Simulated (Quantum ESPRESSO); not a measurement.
Runs of Quantum ESPRESSO 7.5 on Fe2O3 (Hematite). The structure is trigonal, space group R-3c (No. 167). The conventional cell has a = 5.038 Å, b = 5.038 Å, c = 13.772 Å, α = 90.00°, β = 90.00°, γ = 120.00°. Around Fe (site symmetry 3) lie 6 O at 1.95 to 2.12 Å. Around O (site symmetry 2) lie 4 Fe at 1.95 to 2.12 Å. 

```csv
task,level,potentials or basis,k mesh,cutoff (eV),form of the LDA correlation,mesh quality,gap on the mesh (eV),pressure (GPa),moment (μB),largest force (eV/Å)
single point,PBE,SSSP 1.3 efficiency PBE,7 × 7 × 7,871,-,not flagged,none,-4.9,(a),0.89
band structure,LDA,GBRV 1.5 LDA,7 × 7 × 7,612,PZ81,not flagged,none,(b),12.67,1.06
band structure,OLYP,PseudoDojo 0.4.1 SR PBE standard,4 × 4 × 4,1225,-,coarse,none,6.5,17.88,0.36
band structure,B86bPBE,PseudoDojo 0.4.1 SR PBE standard,4 × 4 × 4,1225,-,coarse,none,3.3,16.76,0.52
```

Alike in all rows: spin collinear, ferromagnetic start; cell as given; smearing fermi-dirac 0.05 eV.

Fill in the values left out.

(a) 13.96; (b) -22.2.

Caveats: some runs use coarse meshes; semilocal functionals often make such compounds metallic where correlation or magnetic order opens a gap, which also shifts bond lengths; only a ferromagnetic start was run, and an antiferromagnetic order may lie lower in energy; the potentials were made for another functional, which shifts forces and pressure (some runs); so large a pressure means that the cell lies far from this level's equilibrium, or that cutoff or potentials fall short (some runs); forces of over 1 eV/Å show positions far from the minimum, so gaps and moduli don't describe the material at rest (some runs).

A k mesh can miss the band edges.

A gap of «none» marks a metal or a gap under the smearing width.

Not every run made on this cell is shown here.

Wall-clock times with 10 atoms in the input: LDA band structure, 12 min on 2 MPI ranks; OLYP band structure, 13 min on one thread; PBE single point, 17 min on 2 MPI ranks; B86bPBE band structure, 28 min on one thread. They ran on AMD EPYC 9B45 (Zen 5) or Arm Neoverse V1. The times give a sense of scale, and aren't a controlled comparison. The hosts were shared with other jobs.
